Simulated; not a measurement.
# Cu3Ge (P-6m2): a series of runs

One crystal, Cu3Ge, is run at these levels: PBEsol; tasks: phonons, elastic constants.

Everything below comes from runs of the program. Logs are shortened: lines on timing, memory, paths and dates and some standing lists are left out, and cuts for length are marked.

## 1. The structure

Symmetry: P-6m2, No. 187, hexagonal system. The conventional cell has a = 2.728 Å, b = 2.728 Å, c = 8.269 Å, α = 90.00°, β = 90.00°, γ = 120.00°. Ge (site symmetry -6m2) is surrounded by 6 Cu at 2.65 Å and 6 Ge at 2.73 Å. Around Cu (site symmetry 3m) lie 9 Cu at 2.55 to 2.73 Å and 3 Ge at 2.65 Å. Cu (site symmetry -6m2) is surrounded by 12 Cu at 2.55 to 2.73 Å.

The cell comes from a database or a generator and needn't be the stable form of this composition.

## 2. Phonons, PBEsol

The input, input.yaml:

```yaml
crystal:
  lattice:
    - [2.7283738311, 0.0, 0.0]
    - [-1.3641869156, 2.3628410488, 0.0]
    - [0.0, 0.0, 8.269485]
  atoms:
    - { symbol: Ge, position: [0.0, 0.0, 0.0] }
    - { symbol: Cu, position: [0.6666666667, 0.3333333333, 0.257692] }
    - { symbol: Cu, position: [0.6666666667, 0.3333333333, 0.742308] }
    - { symbol: Cu, position: [0.0, 0.0, 0.5] }
hamiltonian:
  xc: pbesol
  pseudopotentials: { kind: paw }
kpoints:
  mp_grid: { grid: [10, 10, 4] }
scf:
  occupations: { method: fermi_dirac, width: 0.05 }
phonons:
  method: dfpt
```

Potentials or basis: built-in PAW.

Launch:

```sh
dft run input.yaml --threads 2 --pin off --max-ram 5632MiB --backend cpu --events-out ev --progress --plain --runs-dir out
```

What it wrote:

```text
Warning: RAYON_NUM_THREADS=2 ignored (pool sized by the plan → 2); use --threads N
Engine: dft, x86_64-unknown-linux-gnu
Pseudopotentials: kind: paw
Pseudopotential: Ge, paw, valence charge 14, recommended cutoff 420 eV (normal), Ge.paw
Pseudopotential: Cu, paw, valence charge 19, recommended cutoff 420 eV (normal), Cu.paw
Functional definition: PBEsol
  exchange = pbesol_x
  correlation = pbesol_c
Crystal: 4 atoms, lattice volume = 53.311 Å³
Basis set: ecut = 420 eV, 1041 PW (Γ), exchange–correlation on 40×40×120 points (8 copies of the dense FFT grid, shifted against one another)
Bands: 43, of which v1, the nominal top of the filled ones, is band 36 counted from 1 (35 counted from 0)
Symmetry: 12 space group operations
k-points: 117 of 400 (irreducible under 2 space group operations, time reversal used)
Non-local potential: Ge, projectors of the file, l = 0: 2, l = 1: 2, l = 2: 3, l = 3: 1
Non-local potential: Cu, projectors of the file, l = 0: 3, l = 1: 2, l = 2: 3, l = 3: 1
PAW form: soft (Blöchl's): semilocal exchange-correlation on the pseudo side does not see the compensation charge
PAW frozen core: Ge, regenerated for the run's functional, and the local potential with it (the file was generated under x = pbe(κ = 0.804, μ = 0.2195149727645171), c = pbe(β = 0.06672455060314922))
PAW frozen core: Cu, regenerated for the run's functional, and the local potential with it (the file was generated under x = pbe(κ = 0.804, μ = 0.2195149727645171), c = pbe(β = 0.06672455060314922))
PAW one-centre angular grid: Ge, 590 points (default); XC on 64 Gauss nodes
PAW one-centre angular grid: Cu, 590 points (default); XC on 64 Gauss nodes
Initial density: superposition of atomic densities (neutral atoms: chi_scale 0, normalization atom), corrected by the library's trained network
Initial wavefunctions: pseudopotential atomic-orbital guess
Functional: x = pbesol(κ = 0.804, μ = 0.12345679012345678), c = pbesol(β = 0.046)
SCF iter   1: F=—  HF=-24019.265637 eV  |F-HF|=—  |Δ(HF+E_count)|=         —  Δρ=1.40e-2  dr2=5.44e-2  ethr=1.77e-3  ⟨swp⟩=5.6  Hψ=16505  notcnv=0  defer=43
preconditioner: auto → Kerker (q_TF=auto, 2.862 Å⁻¹)  [metal: Δε(μ)=0.035 eV  Ē_g=13.885 eV  σ=0.050 eV  W_gap=0.17  n_scr=24 (ndim 8)  ℏωp=34.9 eV  f_vac=0.000  D(μ)=2.12/eV (n_scr^D=12)]
SCF iter   2: F=—  HF=-24019.253260 eV  |F-HF|=—  |Δ(HF+E_count)|=   1.24e-2  Δρ=1.61e-3  dr2=4.27e-3  ethr=7.66e-5  ⟨swp⟩=2.0  Hψ=8491  notcnv=0  defer=238
SCF iter   3: F=—  HF=-24019.252592 eV  |F-HF|=—  |Δ(HF+E_count)|=   6.68e-4  Δρ=1.54e-3  dr2=2.92e-3  ethr=6.01e-6  ⟨swp⟩=1.0  Hψ=4793  notcnv=0  defer=238
SCF iter   4: F=—  HF=-24019.252104 eV  |F-HF|=—  |Δ(HF+E_count)|=   4.88e-4  Δρ=4.63e-4  dr2=1.03e-3  ethr=4.12e-6  ⟨swp⟩=1.0  Hψ=4793  notcnv=0  defer=238
SCF iter   5: F=—  HF=-24019.251953 eV  |F-HF|=—  |Δ(HF+E_count)|=   1.51e-4  Δρ=2.17e-4  dr2=1.59e-4  ethr=1.44e-6  ⟨swp⟩=1.2  Hψ=4896  notcnv=0  defer=238
SCF iter   6: F=—  HF=-24019.251931 eV  |F-HF|=—  |Δ(HF+E_count)|=   2.21e-5  Δρ=1.42e-4  dr2=8.57e-6  ethr=2.23e-7  ⟨swp⟩=2.5  Hψ=7284  notcnv=0  defer=238
SCF iter   7: F=—  HF=-24019.251935 eV  |F-HF|=—  |Δ(HF+E_count)|=   3.88e-6  Δρ=5.58e-5  dr2=2.68e-6  ethr=1.21e-8  ⟨swp⟩=2.0  Hψ=7557  notcnv=0  defer=238
SCF iter   8: F=—  HF=-24019.251923 eV  |F-HF|=—  |Δ(HF+E_count)|=   1.21e-5  Δρ=1.61e-5  dr2=1.99e-7  ethr=3.78e-9  ⟨swp⟩=2.3  Hψ=6779  notcnv=0  defer=238
SCF iter   9: F=—  HF=-24019.251923 eV  |F-HF|=—  |Δ(HF+E_count)|=   1.27e-8  Δρ=1.10e-5  dr2=5.86e-8  ethr=2.81e-10  ⟨swp⟩=2.0  Hψ=7517  notcnv=0  defer=238
SCF iter  10: F=—  HF=-24019.251923 eV  |F-HF|=—  |Δ(HF+E_count)|=   2.10e-8  Δρ=2.71e-6  dr2=3.43e-9  ethr=8.25e-11  ⟨swp⟩=2.0  Hψ=7537  notcnv=0  defer=238
SCF iter  11: F=—  HF=-24019.251923 eV  |F-HF|=—  |Δ(HF+E_count)|=  4.07e-10  Δρ=7.75e-7  dr2=2.61e-10  ethr=4.84e-12  ⟨swp⟩=2.0  Hψ=7900  notcnv=0  defer=238
SCF iter  12: F=—  HF=-24019.251923 eV  |F-HF|=—  |Δ(HF+E_count)|=  2.91e-11  Δρ=2.23e-7  dr2=2.21e-11  ethr=1.00e-12  ⟨swp⟩=2.2  Hψ=7644  notcnv=0  defer=238
SCF iter  13: F=-24019.251923 eV  HF=-24019.251923 eV  |F-HF|=3.64e-12  |Δ(HF+E_count)|=  7.28e-12  Δρ=1.26e-7  dr2=7.36e-12  ethr=1.00e-12  ⟨swp⟩=8.7  Hψ=24802  notcnv=0
SCF 1 converged in 13 iterations: F = -24019.251923 eV  dr2 = 7.36e-12
DFPT response loops at Γ: preconditioner auto → Kerker (q_TF=auto, 2.862 Å⁻¹) (partly filled bands, converged f_vac=0.000); β = 1.00, the filter's whole step (`scf.mixing.beta` (0.50) is not read by the response loops under this deck's `scf.mixing.preconditioner`; to damp them name `kerker` or `kerker_dos`, under which they read `scf.mixing.beta`, and type it under 1.00, their step now; both keys bind the ground state too); Broyden in place of MSR1
SCF converged after 13 iterations
Free energy (F): -24019.251923 eV
Harris-Foulkes:  -24019.251923 eV  (|F-HF|=3.64e-12)
Internal energy: -24019.236111 eV  (E = F + TS)
E sigma→0 (E₀):  -24019.244017 eV
Entropy (-TS):   -0.015812 eV (-3.953 meV/atom)
Fermi energy:    15.205261 eV
--- Per-component energies (eV) ---
  E_band       = -1231.731706
  E_kinetic    = 1011.388299
  E_local      = -15240.914147  (includes V_loc(G=0)·N_el)
  E_nonlocal   = 1599.726010
  E_hartree    = 6738.470853
  E_xc         = -341.288122
  E_vxc        = -409.798876  (∫ρ·V_xc dr)
  E_paw        = -6862.199908  (= ΣΔE_a)
  E_vpaw       = -1669.075459  (= ΣTr[D̂ρ^β])
  E_aug_tail   = 0.001051  (compensation charges beyond the density's cutoff)
  E_ewald      = -10925.956689
  E_core_change = 1.536543  (= ΣΔE_core)
  E_smearing   = -0.015812  (= −TS)
  E_closure    = -0.000000  (closes the sum)
  Σ components = -24019.251923   (vs F -24019.251923, Δ=0.00e0)
--- Band table (eV; the first three rows and the last of 117) ---
  k-point 0: bands = ["-97.2995", "-97.2994", "-96.9012", "-54.8770", "-54.8741", "-54.7846", "-54.7846", "-54.7845", "-54.7845", "-54.4463", "-54.3957", "-54.3957", "-9.9358", "-9.9358", "-9.8973", "-9.7638", "-9.7638", "1.5608", "7.1705", "7.2773", "10.4581", "11.3684", "12.0323", "12.0323", "12.1097", "12.1097", "12.2859", "12.2859", "12.4206", "12.5251", "12.5251", "12.9409", "12.9409", "13.2484", "13.3351", "13.3351", "16.4546", "25.5495", "25.7313", "25.7313", "26.1711", "30.4589", "30.4589"]
  k-point 1: bands = ["-97.2995", "-97.2994", "-96.9012", "-54.8770", "-54.8741", "-54.7846", "-54.7846", "-54.7845", "-54.7845", "-54.4463", "-54.3957", "-54.3957", "-9.9358", "-9.9358", "-9.8973", "-9.7638", "-9.7638", "1.5663", "6.5606", "8.2195", "10.2267", "11.2916", "12.0295", "12.0295", "12.1151", "12.1151", "12.2872", "12.2872", "12.4181", "12.5173", "12.5173", "12.7278", "12.9456", "12.9456", "13.3342", "13.3342", "17.5490", "22.9327", "25.7320", "25.7320", "28.9873", "30.4750", "30.4750"]
  k-point 2: bands = ["-97.2995", "-97.2994", "-96.9012", "-54.8770", "-54.8740", "-54.7846", "-54.7846", "-54.7845", "-54.7845", "-54.4463", "-54.3957", "-54.3957", "-9.9358", "-9.9358", "-9.8973", "-9.7638", "-9.7638", "1.5719", "6.3286", "9.2786", "9.4563", "11.2089", "12.0269", "12.0269", "12.1203", "12.1203", "12.2886", "12.2886", "12.3664", "12.4487", "12.5096", "12.5096", "12.9502", "12.9502", "13.3334", "13.3334", "19.0661", "20.9942", "25.7326", "25.7326", "30.4915", "30.4915", "31.3726"]
  k-point 116: bands = ["-97.2959", "-97.2959", "-96.8977", "-54.8707", "-54.8700", "-54.8171", "-54.8163", "-54.8005", "-54.8005", "-54.4434", "-54.4264", "-54.4111", "-9.9398", "-9.8593", "-9.8207", "-9.8084", "-9.7438", "6.5171", "10.5100", "10.7694", "10.9854", "11.2402", "11.3482", "11.5641", "11.6879", "11.9250", "12.0299", "12.1444", "12.6370", "12.9449", "13.0211", "13.2027", "13.3431", "13.8878", "14.2079", "15.2315", "15.9671", "17.8193", "19.0662", "20.5707", "21.5562", "22.1269", "23.2252"]
--- Phonons (Γ-DFPT): 6 representative perturbations + reference, on 117 of 400 k-points (Σ response iterations 21) ---
  k mesh reduced under 2 symmetry operations, with k and −k counted as one. Each operation leaves every solved perturbation unchanged. A smaller set is not used because it would not reduce the number of displacements times k-points to solve
  ASR residual: 5.988e-5 → 0.000e0 eV/Å²; symmetrization residual: 3.076e-5 eV/Å²
  ASR residual per site (eV/Å²): 2.58e-5 5.99e-5 5.99e-5 4.05e-5
  Γ frequencies (cm⁻¹): 0.00 0.00 0.00 63.66 63.66 63.93 63.93 108.36 108.36 150.61 158.26 215.09
  non-analytic LO–TO correction: not included (Born effective charges unavailable; polar crystals: no LO–TO splitting at Γ)
```

It took 69 s on 2 threads of Intel Xeon Platinum 8488C (Sapphire Rapids), shared host; peak memory 1.2 GiB.

Results:

```
Free energy                   : -24019.2519 eV
Band gap on the k mesh        : none (metal or under the smearing width)
Highest phonon frequency at Γ : 215 cm⁻¹
```

Phonon frequencies in cm⁻¹ (negative: imaginary):
```tsv
q point	frequencies
(0.000, 0.000, 0.000)	0 0 0 64 64 64 64 108 108 151 158 215
```

Caveat: the PAW data sets come from PBE, with cores solved anew for the run's functional, which leaves a small shift of forces and pressure.

## 3. Elastic constants, PBEsol

Changes to input.yaml since step 2:

```diff
@@ -17,3 +17,7 @@
   occupations: { method: fermi_dirac, width: 0.05 }
-phonons:
-  method: dfpt
+output:
+  forces: true
+  stress: true
+elastic:
+  mode: clamped_ion
+  stencil: two_point
```

Potentials or basis: built-in PAW.

Launch:

```sh
dft run input.yaml --threads 2 --pin off --max-ram 5632MiB --backend cpu --events-out ev --progress --plain --runs-dir out
```

Wall time 40 s (2 threads of Intel Xeon Platinum 8488C (Sapphire Rapids), shared host); peak memory 0.57 GiB.

Results (log left out):

```
Free energy            : -24019.2519 eV
Pressure               : -5.3 GPa
Largest force          : 0.090 eV/Å
Band gap on the k mesh : none (metal or under the smearing width)
Voigt bulk modulus     : 107 GPa
```

Forces in eV/Å, atoms in the order of the input:
```
Ge   0.000  0.000  0.000
Cu   0.000  0.000  0.090
Cu   0.000  0.000 -0.090
Cu   0.000  0.000  0.000
```

Stress tensor (GPa, compression positive):
```
-5.91  0.00  0.00
 0.00 -5.91  0.00
 0.00  0.00 -4.23
```

Levels at points of the mesh, in eV from the Fermi level:
| k point | band 32 | band 33 | band 34 | band 35 | band 36 | band 37 | band 38 | band 39 | band 40 | band 41 |
| --- | --- | --- | --- | --- | --- | --- | --- | --- | --- | --- |
| (0.00, 0.00, 0.00) | -2.26 | -2.26 | -1.96 | -1.87 | -1.87 | 1.25 | 10.34 | 10.53 | 10.53 | 10.97 |
| (0.00, 0.00, -0.50) | -2.70 | -2.26 | -2.26 | -1.87 | -1.87 | 3.86 | 5.79 | 10.53 | 10.53 | 15.29 |
| (0.00, -0.50, 0.00) | -1.88 | -1.74 | -1.66 | -1.03 | -0.01 | 1.26 | 1.68 | 5.06 | 5.38 | 6.37 |
| (0.00, -0.50, -0.50) | -1.90 | -1.82 | -1.66 | -1.11 | 0.38 | 1.55 | 2.01 | 3.99 | 4.38 | 5.43 |

Elastic tensor in Voigt notation (GPa, ions clamped, in the Cartesian axes of the cell as first typed):
```
162  67  86   0   0   0
 67 162  86   0   0   0
 88  88 152   0   0   0
  0   0   0  -5   0   0
  0   0   0   0  -5   0
  0   0   0   0   0  47
```

Caveat: the cell is more than 3 GPa from zero pressure, which shifts response properties; the elastic tensor has a negative eigenvalue, so either the cell is unstable as it stands or the mesh is too thin; the PAW data sets come from PBE, with cores solved anew for the run's functional, which leaves a small shift of forces and pressure.
